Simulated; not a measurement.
**TiAg: the effect of target pressure**

Crystal: TiAg.

```
Ag Ti
1.0
     2.90381    0.00000    0.00000
     0.00000    2.90381    0.00000
     0.00000    0.00000    8.13270
Ag Ti
2 2
Cartesian
  1.4519 0.0000 5.0972
  0.0000 1.4519 3.0355
  1.4519 0.0000 0.9476
  0.0000 1.4519 7.1851
```

The cell comes from a database or a generator and needn't be the stable form of this composition.

Alike in all runs:

| Property | Result |
| --- | --- |
| Program | unnamed code |
| Task | relaxation of cell and atoms |
| Functional | PBEsol |
| Potentials or basis | built-in PAW |
| Cutoff | 420 eV (not typed: the program's choice for these potentials) |
| k mesh | 9 × 9 × 4 |
| Occupations | fermi-dirac, width 0.05 eV |
| Spin | no spin polarisation |

Each run relaxes the cell or the atoms first.

```tsv
target pressure	relaxed volume (Å³/atom)
0 GPa	16.61
2 GPa	16.35
5 GPa	?
10 GPa	15.49
20 GPa	14.69
30 GPa	14.05
```

Problem. What does the run with target pressure 5 GPa give?

Solution. Relaxed volume 15.99 Å³/atom.

Worked out: In Murnaghan's law V^(-B') rises as a straight line in P. The other rows fit best with B' = 4.1, V0 = 16.61 Å³/atom and B0 = 125 GPa, which gives 16.00 Å³/atom at 5 GPa, against the run's 15.99.

Caveats: the plane-wave basis is chosen anew once the cell has moved, so the energies of steps on either side of that aren't comparable; the PAW data sets come from PBE, with cores solved anew for the run's functional, which leaves a small shift of forces and pressure; the volume moved by over 15 % (some runs).

Cost: 6 timed runs behind this (PBEsol cell relaxation; inputs of 4 atoms) took 29 to 41 s of wall time each (median 33 s), on 2 threads of Arm Neoverse N1. Launch command: `dft run input.yaml --threads 2 --pin off --max-ram 5632MiB --backend cpu --events-out ev --progress --plain --runs-dir out`. The hosts were shared with other jobs. The program was a development build.
